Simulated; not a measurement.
**Pressure against volume: LiPd**

```
Li Pd
1.0
     2.76700    0.00000    0.00000
    -1.38350    2.39629    0.00000
     0.00000    0.00000    4.14900
Li Pd
1 1
Cartesian
  1.3835 0.7988 0.0000
  0.0000 0.0000 2.0745
```

The cell is COD entry 1540314, as deposited and not checked against the literature; nothing was relaxed.

Spin polarisation is left out, and whether a magnetic state lies lower isn't shown here.

Theory: DFT, PBE, all-electron LAPW, scalar-relativistic.

For LAPW: a Γ-centred 14×14×8 k mesh, Fermi–Dirac smearing of 0.05 eV, basis error target 0.25 meV/atom, no spin polarisation.

The cell above is scaled evenly, with fractional coordinates and shape held.

Question: Estimate the equilibrium volume and bulk modulus that all-electron LAPW gives for this fixed shape.

Answer: V0 = 14.12 Å³/atom, B0 = 82 GPa, B0′ = 4.9, from a third-order Birch–Murnaghan fit to these pressures:
| V/V(cell) | V (Å³/atom) | P, LAPW (GPa) |
| --- | --- | --- |
| 0.9600 | 13.205 | 6.51 |
| 0.9800 | 13.480 | 4.29 |
| 1.0000 | 13.755 | 2.32 |
| 1.0200 | 14.030 | 0.56 |
| 1.0400 | 14.305 | -1.01 |

Time and hardware: 5 timed runs behind this (inputs of 2 atoms) took 64 to 89 s of wall time each (median 66 s), on one thread of Arm Neoverse N1. Launch command: `dft run input.yaml --threads 1 --pin off --max-ram 2048MiB --backend cpu --events-out ev --progress --plain --runs-dir out`. The hosts were shared, so the times are rough. The program was a development build.
